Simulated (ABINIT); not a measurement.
Crystal: CrB2.

```xyz
3
Lattice="2.9700 0.0000 0.0000 -1.4850 2.5721 0.0000 0.0000 0.0000 3.0700" Properties=species:S:1:pos:R:3 pbc="T T T"
Cr    0.0000    0.0000    0.0000
B     1.4850    0.8574    1.5350
B     0.0000    1.7147    1.5350
```

Base run:

| Item | Value |
| --- | --- |
| Program | ABINIT 10.8.3 (patched build) |
| Functional | PBEsol |
| Potentials or basis | JTH PAW PBE v2.0 |
| Cutoff | 626 eV |
| k mesh | 8 × 8 × 7 |
| Occupations | fermi-dirac, width 0.05 eV |
| Spin | collinear spin, ferromagnetic start |
| Starting moments | [3.0, 0.0, 0.0] μB |

Its results: band gap on the k mesh none (metal or under the smearing width); pressure -11.6 GPa; net moment 1.06 μB per cell; site moments Cr +1.03; B -0.01 μB.

Problem. After a change of settings the same cell gave: band gap on the k mesh none (metal or under the smearing width); pressure -13.8 GPa; net moment 0.70 μB per cell; site moments Cr +0.65; B +0.00 μB. Which change was it?
A. k mesh from 8 × 8 × 7 to 4 × 4 × 4
B. functional from PBEsol to PBE; k mesh from 8 × 8 × 7 to 4 × 4 × 4
C. functional from PBEsol to LDA; potentials or basis from JTH PAW PBE v2.0 to JTH PAW LDA v2.0
D. functional from PBEsol to PBE; k mesh from 8 × 8 × 7 to 6 × 6 × 5

Solution. A.

Caveats: some runs use coarse meshes; the PAW data sets were made with another functional, which shifts forces and pressure a little; a cell with one magnetic atom can't hold antiferromagnetic order, which such compounds often take; the atomic spheres overlap.

Wall times with 3 atoms in the input: LDA single point, 50 s; PBE single point (3 runs), 34 to 62 s each; PBEsol single point (3 runs), 55 to 93 s each. They ran on one thread of Arm Neoverse V1. Launch command: `abinit run.abi > log 2>&1`. Each time covers all that its run computed. The hosts were shared with other jobs.
